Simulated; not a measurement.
VInTe₂O₈: gradients before and after relaxing the atoms

Start: a measured structure from the Crystallography Open Database (COD), taken as it stands.

```cif
data_VInTe2O8
_symmetry_space_group_name_H-M 'P2_1/c'
_symmetry_Int_Tables_number 14
_cell_length_a 7.8967
_cell_length_b 5.1388
_cell_length_c 17.9498
_cell_angle_alpha 90.000
_cell_angle_beta 111.804
_cell_angle_gamma 90.000
loop_
_atom_site_label
_atom_site_type_symbol
_atom_site_symmetry_multiplicity
_atom_site_Wyckoff_symbol
_atom_site_fract_x
_atom_site_fract_y
_atom_site_fract_z
V V 4 e 0.7162 0.7033 0.0736
In In 4 e 0.0235 0.2257 0.1752
Te9 Te 4 e 0.3471 0.7423 0.2794
Te13 Te 4 e 0.2070 0.6445 0.0689
O17 O 4 e 0.2692 0.0306 0.2132
O21 O 4 e 0.0319 0.3987 0.0692
O25 O 4 e 0.7604 0.4276 0.1415
O29 O 4 e 0.8837 0.0666 0.2477
O33 O 4 e 0.8994 0.8999 0.0962
O37 O 4 e 0.3601 0.5623 0.1765
O41 O 4 e 0.3434 0.4151 0.0291
O45 O 4 e 0.5527 0.8733 0.0824
```

One atom of each set is listed.

Method: Kohn–Sham DFT, PBE, plane waves and PAW, scalar-relativistic, 420 eV cutoff, Γ-centred 3×4×2 k-points, Fermi–Dirac smearing 0.02 eV.

The largest force at the start is 1.4 eV/Å. Relaxing the ions at fixed cell moves them by 0.113 Å at most (atom 23, O) and 0.074 Å rms.

```tsv
site	moved (Å)	first shell before	first shell after	V_zz before (10²¹ V/m²)	η before
V	0.048	4 O at 1.61–1.83 Å	4 O at 1.63–1.81 Å	3.08	0.62
In	0.065	6 O at 2.06–2.20 Å	6 O at 2.09–2.25 Å	-4.33	0.88
Te9	0.082	4 O at 1.86–2.13 Å	4 O at 1.89–2.18 Å; also 1 O at 2.62 Å	-51.6	0.45
Te13	0.013	3 O at 1.87–1.91 Å	3 O at 1.92–1.95 Å	-48.1	0.01
O17	0.097	1 Te at 1.86 Å, 1 In at 2.06 Å, angle 130°	1 Te at 1.89 Å, 1 In at 2.09 Å, angle 129°	11.74	0.49
O21	0.113	1 Te at 1.87 Å, 1 In at 2.12 Å, angle 124°; also 1 Te at 2.51 Å	1 Te at 1.92 Å, 1 In at 2.15 Å; also 1 Te at 2.46 Å	10.09	0.68
O29	0.065	1 Te at 1.93 Å, 2 In at 2.16–2.18 Å	1 Te at 1.96 Å, 2 In at 2.18–2.19 Å	-9.56	0.94
O33	0.081	1 V at 1.69 Å, 1 In at 2.18 Å, angle 139°	1 V at 1.70 Å, 1 In at 2.19 Å, angle 135°	-3.15	0.83
O37	0.103	2 Te at 1.91–2.10 Å, angle 125°	2 Te at 1.95–2.12 Å, angle 122°; also 1 Te at 2.62 Å	10.85	0.64
O45	0.070	1 V at 1.61 Å	1 V at 1.63 Å	-1.95	0.55
```

Task: How do the gradients change?

Result: 

```
site  V_zz after  η after  change of V_zz
   V       -3.06     0.88               –
  In       -3.19     0.77           +1.14
 Te9       -48.3     0.43           +3.38
Te13       -44.9     0.02           +3.12
 O17       11.59     0.55           -0.15
 O21       10.39     0.77           +0.30
 O29       -9.89     0.87           -0.33
 O33        2.68     0.86               –
 O37       10.83     0.74           -0.02
 O45       -1.56     0.25           +0.39
```

The largest change of V_zz along a kept axis is on Te9, from -51.6 to -48.3. In per cent, |V_zz| changes by -26 on In, -7 to -6 on Te, -20 to +4 on O (all sites that start above 0.5, bar those whose gradient vanishes or changes sign or whose main axis turns by over 40°). Where |V_zz| stays above 0.1 and the axes keep their order, η moves most on O45, from 0.55 to 0.25. On O33, V the largest principal value lies along another axis in the second run, so the two V_zz can't be compared directly. The table leaves out 2 of the 12 sites, with |V_zz| up to 10.34; their tensors move by 0.59 at most along any direction. The statements above cover all sites.

Without spin–orbit coupling the gradients at and beside Te can be off by some per cent, at some sites by more.

Of two timed runs behind this (inputs of 48 atoms), the shorter took 84 s of wall time and the longer 7.3 min, on 4 threads of Arm Neoverse V2. Launch command: `dft run input.yaml --threads 4 --pin off --max-ram 8192MiB --backend cpu --events-out ev --progress --plain --runs-dir out`. The hosts were shared with other jobs. The program was a development build.
